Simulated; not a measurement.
# Electron masses and the choice of a transistor channel

Plane-wave DFT, r2SCAN, scalar-relativistic PAW potentials, cutoff 500 eV, no spin-orbit coupling; no spin polarisation. Relaxed crystals whose conduction band edge is a single valley at Γ; masses by central differences along the Cartesian axes of the standard setting.

```csv
crystal,gap (eV),gap kind,m_x,m_y,m_z (mₑ)
InP (F-43m),1.03,direct,0.0745,0.0745,0.0745
GaAs (F-43m),0.96,direct,0.052,0.052,0.052
ZnGeAs₂ (I-42d),0.60,direct,0.0451,0.0451,0.0404
CdS (P6_3mc),1.63,direct,0.161,0.161,0.15
HgTiO₃ (R-3c),1.83,direct,0.326,0.326,0.997
ZnO (P6_3mc),1.24,direct,0.191,0.191,0.189
```

Problem. Take a film 3 nm thick, normal along z, current along x, at 300 K. Work out the injection velocity, the density-of-states capacitance and the confinement shift.

Solution. For a non-degenerate gas v_T = √(2k_BT/πm_x) = 5.38×10⁶ cm/s ÷ √(m_x/mₑ); one valley with both spins has C_Q = e²√(m_x m_y)/πħ² = 66.9 μF/cm² × √(m_x m_y)/mₑ; hard walls lift the first subband by ħ²π²/(2m_z t²) = 376 meV nm² ÷ (t² m_z/mₑ).
| crystal | v_T (10⁷ cm/s) | C_Q (μF/cm²) | shift (meV) |
| --- | --- | --- | --- |
| InP (F-43m) | 1.97 | 5.0 | 561 |
| GaAs (F-43m) | 2.36 | 3.5 | 803 |
| ZnGeAs₂ (I-42d) | 2.53 | 3.0 | 1034 |
| CdS (P6_3mc) | 1.34 | 10.8 | 279 |
| HgTiO₃ (R-3c) | 0.94 | 21.8 | 42 |
| ZnO (P6_3mc) | 1.23 | 12.8 | 221 |

Problem. With a gate oxide of 1 nm equivalent thickness (3.45 μF/cm²), which gives the most current per gate overdrive in the ballistic limit?

Solution. The gate capacitance is the series value C_G = 1/(1/C_ox + 1/C_Q), and the current goes as C_G v_T: GaAs (F-43m) 1.00, ZnGeAs₂ (I-42d) 1.00, InP (F-43m) 0.98, CdS (P6_3mc) 0.86, ZnO (P6_3mc) 0.82, HgTiO₃ (R-3c) 0.69 (relative). For an isotropic mass C_G v_T peaks where C_Q = C_ox, at about 0.05 mₑ. This measure doesn't part those within 10 % of the top value: GaAs (F-43m), ZnGeAs₂ (I-42d), InP (F-43m). C_Q is the degenerate value and v_T the non-degenerate one; at high drain bias only forward-going states fill, which halves C_Q, while degeneracy raises the velocity, so values within about 10 % of each other aren't ranked. Scattering and the charge centroid are left out, and so are side valleys, which confinement lifts less and can make the lowest. Where the shift is over a third of the gap (InP (F-43m), GaAs (F-43m), ZnGeAs₂ (I-42d)) the band isn't parabolic that far up, so the true shift is smaller and the mass larger. Semilocal functionals give gaps too small and so, as a rule, masses too light.

Cost: about 17 core-minutes for the runs cited, on Arm Neoverse V2, Intel Xeon Platinum 8488C (Sapphire Rapids), Intel Xeon 6975P-C (Granite Rapids) and other processors (shared hosts).